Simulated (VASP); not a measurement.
## ScSi2 in VASP: convergence with ENAUG

ScSi2:

```
Sc Si
1.0
     3.66000    0.00000    0.00000
    -1.83000    3.16965    0.00000
     0.00000    0.00000    3.87000
Sc Si
1 2
Direct
  0.00524 0.00761 0.99674
  0.67172 0.33065 0.50014
  0.33535 0.66798 0.49282
```

The cell isn't the ideal one: atoms moved at random, drawn with an rms of 0.02 Å.

* Program: VASP 6.6.1
* Task: single point
* Functional: PBE
* Potentials or basis: VASP PAW PBE potentials, release 64 (Sc_sv, Si)
* Cutoff: 520 eV
* k mesh: 6 × 6 × 5
* Occupations: gaussian, width 0.02 eV
* Spin: no spin polarisation

These are the settings of the first run; the series varies ENAUG, with any setting tied to it.

Hardware: 1 thread of Intel(R) Xeon(R) 6975P-C (Granite Rapids) (shared host).

| ENAUG | energy less the tightest run, at zero smearing (meV/atom) | SCF cycles | CPU time (s) | peak memory (GiB) |
| --- | --- | --- | --- | --- |
| 300 | 0.10 | 21 | 33 | 0.15 |
| 400 | -0.02 | 20 | 33 | 0.14 |
| 500 | 0.01 | 21 | 27 | 0.15 |
| 700 | 0.00 | 21 | 28 | 0.15 |
| 900 | 0.00 | 21 | 30 | 0.15 |
| 1200 | 0.00 | 21 | 27 | 0.16 |
| 1600 | 0.00 | 21 | 30 | 0.18 |

Against the tightest run, the energy stays within 1 meV/atom from 300 on. The tightest run that finished is the yardstick and may itself not be fully converged.
